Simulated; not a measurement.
Bi2Se3 (Paraguanajuatite):

```
CELL_PARAMETERS angstrom
2.07150 1.19598 9.54533
-2.07150 1.19598 9.54533
0.00000 -2.39196 9.54533
ATOMIC_POSITIONS crystal
Bi 0.59920 0.59920 0.59920
Bi 0.40080 0.40080 0.40080
Se 0.78830 0.78830 0.78830
Se 0.21170 0.21170 0.21170
Se 0.00000 0.00000 0.00000
```

* Program: an electronic-structure code
* Task: relaxation of cell and atoms
* Functional: BLYP
* Potentials or basis: built-in PAW
* Cutoff: 420 eV (not typed: the program's choice for these potentials)
* k mesh: 8 × 8 × 8
* Occupations: fermi-dirac, width 0.05 eV
* Spin: no spin polarisation

At the start: volume 28.38 Å³/atom.

Problem. How do energy, volume and symmetry change on relaxing?

Solution. It ends after 22 steps and the volume is 43.29 Å³/atom (+52.6 %); space group R-3m (No. 166, to 0.05 Å).

Step by step:
| step | energy change (eV) | largest force (eV/Å) | volume (Å³) |
| --- | --- | --- | --- |
| 1 | 0.0000 | 0.3054 | 141.89 |
| 2 | -0.2621 | 0.5012 | 162.79 |
| 3 | -0.3250 | 0.0555 | 162.89 |
| 4 | -0.3521 | 0.0110 | 165.54 |
| 5 | -0.3744 | 0.0074 | 170.59 |
| 6 | -0.3755 | 0.0943 | 175.38 |
| 7 | -0.3779 | 0.0115 | 175.04 |
| 8 | -0.3779 | 0.0026 | 175.27 |
| 9 | -0.3897 | 0.0018 | 175.27 |
| 10 | -0.3945 | 0.0070 | 178.73 |
| 11 | -0.4014 | 0.0173 | 185.92 |
| 12 | -0.4032 | 0.0299 | 188.52 |
| 13 | -0.4056 | 0.0361 | 196.79 |
| 14 | -0.4059 | 0.0065 | 196.87 |
| 15 | -0.4105 | 0.0060 | 196.87 |
| 16 | -0.4118 | 0.0035 | 200.45 |
| 17 | -0.4132 | 0.0104 | 205.95 |
| 18 | -0.4141 | 0.0186 | 213.33 |
| 19 | -0.4139 | 0.0065 | 217.67 |
| 20 | -0.4141 | 0.0076 | 216.12 |
| 21 | -0.4141 | 0.0019 | 216.46 |
| 22 | -0.4168 | 0.0017 | 216.46 |

Final structure:
```xyz
5
Lattice="2.1469 1.2395 13.5565 -2.1469 1.2395 13.5565 0.0000 -2.4791 13.5565" Properties=species:S:1:pos:R:3 pbc="T T T"
Bi    0.0000    0.0000   25.1188
Bi    0.0000    0.0000   15.5507
Se    0.0000    0.0000   30.6589
Se    0.0000    0.0000   10.0106
Se    0.0000    0.0000    0.0000
```

Caveat: the volume moved by over 15 %; the plane-wave basis is chosen anew once the cell has moved, so the energies of steps on either side of that aren't comparable; the PAW data sets come from PBE, with cores solved anew for the run's functional, which leaves a small shift of forces and pressure.

Cost: the BLYP cell relaxation behind this (5 atoms in its input) took 6.8 min of wall time on 2 threads of Arm Neoverse V2, with a peak memory of 0.82 GiB. Command: `dft run input.yaml --threads 2 --pin off --max-ram 5632MiB --backend cpu --events-out ev --progress --plain --runs-dir out`. The host was shared, so the time is rough. The program was a development build.
